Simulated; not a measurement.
Computed with DFT PBE, scalar-relativistic, plane waves, PAW. Settings: cutoff 420 eV, Γ-centred meshes spaced at most about 0.3 Å⁻¹ (2π included), Gaussian smearing. No spin polarisation.

These are static total energies at zero pressure.

Two forms of Bi2Te2S were relaxed alike.

A. Space group R-3m (No. 166), trigonal, a = 4.296 Å, c = 31.881 Å. Bi is surrounded by 3 S at 3.04 Å and 3 Te at 3.06 Å; around Te lie 3 Bi at 3.06 Å; around S lie 6 Bi at 3.04 Å.

B. Space group C2/m (No. 12), monoclinic, a = 18.623 Å, b = 4.439 Å, c = 4.489 Å, β = 100.4°. Around Bi lie 1 S at 2.53 Å, 2 Te at 3.11 Å and 3 Te at 3.35–3.44 Å; Te has 2 Bi at 3.11 Å and 3 Bi at 3.35–3.44 Å; S is surrounded by 2 Bi at 2.53 Å.

Question: Which would you expect to be lower, and how large is the difference?

Answer: A is lower, by 224 meV/atom. A has space group R-3m (No. 166), 34.0 Å³/atom and a gap of 0.62 eV on its mesh; B has space group C2/m (No. 12), 36.5 Å³/atom and a gap of 0.14 eV. Origin: A, reached from a cell as deposited in COD, among other starts; B, reached from a Materials Project cell. Shaken at random and relaxed again, A came back.

No dispersion correction is applied, so the spacing and binding between layers, chains or molecules are poorly described (R-3m), and this can change margins and order among such cells. Spin–orbit coupling, which can matter for Bi and Te, is left out. Kohn–Sham gaps at this level usually fall short of measured ones. The missing spin–orbit coupling can work the other way here.
